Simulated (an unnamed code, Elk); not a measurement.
## Volume dependence in CdTe by APW+lo

```
Cd Te
1.0
     4.63327    0.00000    0.00000
    -2.31663    4.01253    0.00000
     0.00000    0.00000    7.60243
Cd Te
2 2
Direct
  0.33333 0.66667 0.00036
  0.66667 0.33333 0.50036
  0.33333 0.66667 0.37464
  0.66667 0.33333 0.87464
```

Atoms are numbered in the order listed.

Structure from Materials Project entry mp-12779 (possibly hypothetical), not relaxed further.

No spin–orbit coupling, which matters for the heavy atoms here.

The calculation used DFT, PBE, all-electron APW+lo, Dirac cores, scalar-relativistic bands in Elk 11.2.3 with local patches.

Numerical set-up: a Γ-centred 7×7×4 k mesh, Fermi–Dirac smearing of 0.0272 eV, R·Kmax = 8 on the mean sphere radius, lmax = 10, no spin polarisation; the unnamed code's LAPW agrees with Elk's plain run of this crystal within 0.15 eV in the gap (where the two part, Elk's levels and gaps are left out).

Sphere radii are held at Cd 2.47, Te 2.47 bohr in all runs.

| run | gap on the k mesh (eV) | sphere charge Cd1 (e) | Vzz Cd1 (10²¹ V/m²) | sphere charge Te3 (e) | Vzz Te3 (10²¹ V/m²) |
| --- | --- | --- | --- | --- | --- |
| V/V(cell) = 0.94 | ? | 46.393 | 0.09 | 49.647 | 0.95 |
| V/V(cell) = 0.96 | 0.81 | 46.376 | 0.09 | 49.634 | 0.92 |
| V/V(cell) = 0.98 | 0.74 | 46.360 | 0.09 | 49.621 | 0.89 |
| V/V(cell) = 0.99 | 0.71 | 46.352 | 0.09 | 49.615 | 0.88 |
| V/V(cell) = 1 | 0.68 | 46.345 | 0.09 | 49.609 | 0.86 |
| V/V(cell) = 1.01 | 0.65 | 46.338 | 0.09 | 49.604 | 0.85 |
| V/V(cell) = 1.02 | 0.62 | 46.331 | 0.09 | 49.598 | 0.84 |
| V/V(cell) = 1.04 | ? | 46.318 | 0.09 | 49.588 | 0.82 |
| V/V(cell) = 1.06 | ? | 46.306 | 0.09 | 49.578 | 0.79 |

Question: Give the missing entry: row "V/V(cell) = 1.06", column "gap on the k mesh (eV)".

Answer: 0.50.

Question: What belongs in the row "V/V(cell) = 0.94", column "gap on the k mesh (eV)"?

Answer: 0.88.

Question: What belongs in the row "V/V(cell) = 1.04", column "gap on the k mesh (eV)"?

Answer: 0.56.

Wall-clock with 4 atoms in the input: unnamed code, 3.1 min, on one thread of Arm Neoverse processors (where recorded). Time covers all that its run computed. Some hosts were shared with other jobs. The unnamed code was a development build.
